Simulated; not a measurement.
A plane-wave DFT run (scalar-relativistic PAW potentials unless the input names others): input and command.

```yaml
crystal:
  lattice:
    - [0.0, 5.603381592, -5.603381592]
    - [5.603381592, 5.603381592, 0.0]
    - [5.603381592, 0.0, -5.603381592]
  atoms:
    - { symbol: Ga, position: [0.5, 0.0, 0.5] }
    - { symbol: Ga, position: [0.5, 0.5, 0.5] }
    - { symbol: Ga, position: [0.0, 0.0, 0.5] }
    - { symbol: Ga, position: [0.0, 0.5, 0.5] }
    - { symbol: Ga, position: [0.5, 0.0, 0.0] }
    - { symbol: Ga, position: [0.5, 0.5, 0.0] }
    - { symbol: Ga, position: [0.0, 0.0, 0.0] }
    - { symbol: Ga, position: [0.0, 0.5, 0.0] }
    - { symbol: As, position: [0.125, 0.125, 0.125] }
    - { symbol: As, position: [0.125, 0.625, 0.125] }
    - { symbol: As, position: [0.625, 0.125, 0.125] }
    - { symbol: As, position: [0.625, 0.625, 0.125] }
    - { symbol: As, position: [0.125, 0.125, 0.625] }
    - { symbol: As, position: [0.125, 0.625, 0.625] }
    - { symbol: As, position: [0.625, 0.125, 0.625] }
    - { symbol: As, position: [0.625, 0.625, 0.625] }
basis:
  ecutwfc: 420
  xc_grid: 2
kpoints:
  mp_grid: { grid: [3, 3, 3], shift: [0.0, 0.0, 0.0] }
hamiltonian:
  xc: lda
scf:
  max_iter: 75
output:
  forces: true
  eigenvalues: true
  stress: true
```

```bash
dft run input.yaml --threads 4 --pin off --max-ram 8192MiB --backend cpu --events-out ev --progress --plain --runs-dir out
```

**Question.** Will this input run?

**Answer.** The program refuses it, because of no occupation method (scf.occupations: {"method": "gaussian", "width": 0.02} → not typed). With the sound run's settings it is accepted.

Abridged log:
```
Error: YAML parse error: `scf.occupations.method` is required: fixed only where the cell keeps a band gap throughout the run, explicit beside scf.occupations.values (under evaluate: without them), else a smearing such as fermi_dirac (scf.occupations.width is optional; its entry in the input reference gives the default)
```